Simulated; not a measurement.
Bi6P4PbO20: field gradients at two levels of theory

Cell: a measured structure from the Crystallography Open Database (COD) whose atoms were relaxed with PBE, the cell held.

Space group P-1 (No. 2); a = 7.0290, b = 7.6270, c = 9.2680 Å, α = 107.30°, β = 93.40°, γ = 112.07°.

| site | Wyckoff | site symmetry | x | y | z |
| --- | --- | --- | --- | --- | --- |
| Bi1 | 2i | 1 | 0.6696 | 0.3748 | 0.4932 |
| Bi3 | 2i | 1 | 0.4371 | 0.2888 | 0.0865 |
| Bi5 | 2i | 1 | 0.1917 | 0.1948 | 0.6731 |
| P7 | 2i | 1 | 0.0480 | 0.7698 | 0.7561 |
| P9 | 2i | 1 | 0.3490 | 0.9026 | 0.2597 |
| Pb | 1c | -1 | 0.0000 | 0.5000 | 0.0000 |
| O12 | 2i | 1 | 0.5565 | 0.5306 | 0.3650 |
| O14 | 2i | 1 | 0.1343 | 0.7647 | 0.2837 |
| O16 | 2i | 1 | 0.2144 | 0.6803 | 0.7588 |
| O18 | 2i | 1 | 0.3232 | 0.4064 | 0.9020 |
| O20 | 2i | 1 | 0.8720 | 0.6680 | 0.8365 |
| O22 | 2i | 1 | 0.3555 | 0.8340 | 0.0857 |
| O24 | 2i | 1 | 0.3745 | 0.1251 | 0.3166 |
| O26 | 2i | 1 | 0.9578 | 0.7152 | 0.5824 |
| O28 | 2i | 1 | 0.5245 | 0.8835 | 0.3564 |
| O30 | 2i | 1 | 0.1457 | 0.0027 | 0.8360 |

One atom of each set is listed.

First run. Computed with an electronic-structure code: DFT, PBE, plane waves and PAW, scalar-relativistic, 420 eV cutoff, Γ-centred 3×3×3 k-points, Fermi–Dirac smearing 0.02 eV.

| site | V_zz (10²¹ V/m²) | η |
| --- | --- | --- |
| Bi1 | -36.9 | 0.26 |
| Bi3 | -28.6 | 0.32 |
| Bi5 | -51.9 | 0.52 |
| P7 | 0.54 | 0.73 |
| P9 | 0.73 | 0.66 |
| Pb | -6.36 | 0.86 |
| O12 | -2.63 | 0.36 |
| O14 | 8.43 | 0.02 |
| O16 | 8.46 | 0.44 |
| O18 | -5.22 | 0.75 |
| O20 | 8.92 | 0.29 |
| O24 | 8.18 | 0.46 |
| O26 | 7.89 | 0.64 |
| O30 | 8.45 | 0.69 |

Second run. The same atoms and settings, except that the functional is r2SCAN and the cutoff is 500 eV.

Q: What does the second run give?

A: 

```
site   V_zz     η  change of V_zz
 Bi1  -39.8  0.24           -2.93
 Bi3  -30.6  0.27           -1.96
 Bi5  -55.5  0.49           -3.63
  P7   0.55  0.80           +0.01
  P9   0.74  0.64           +0.01
  Pb  -6.41  0.88           -0.05
 O12  -2.72  0.38           -0.09
 O14   8.65  0.02           +0.22
 O16   8.63  0.40           +0.17
 O18  -5.27  0.78           -0.05
 O20   9.13  0.25           +0.21
 O24   8.36  0.45           +0.18
 O26   8.15  0.62           +0.26
 O30   8.59  0.65           +0.14
```

The largest change of V_zz is on Bi5, from -51.9 to -55.5. In per cent, |V_zz| changes by +7 to +8 on Bi, +2 on P, +1 on Pb, +1 to +3 on O (all sites that start above 0.5). The table leaves out 2 of the 16 sites, with |V_zz| up to 9.58; their tensors move by 0.20 at most along any direction. The statements above cover all sites.

Spin–orbit coupling is left out, which by the program's warning shifts gradients at and beside Bi and Pb by some per cent, and by up to a factor of two.
For the second run: The largest force is 0.6 eV/Å, so the atoms aren't at the calculated equilibrium and relaxing them would move these values.

Run times: of two timed runs behind this (inputs of 31 atoms), the shorter needed 4.1 min of wall time and the longer 7.3 min, on one thread of Arm Neoverse V1. Launch command: `dft run input.yaml --threads 1 --pin off --max-ram 3072MiB --backend cpu --events-out ev --progress --plain --runs-dir out`. The hosts were shared with other jobs. The program was a development build.
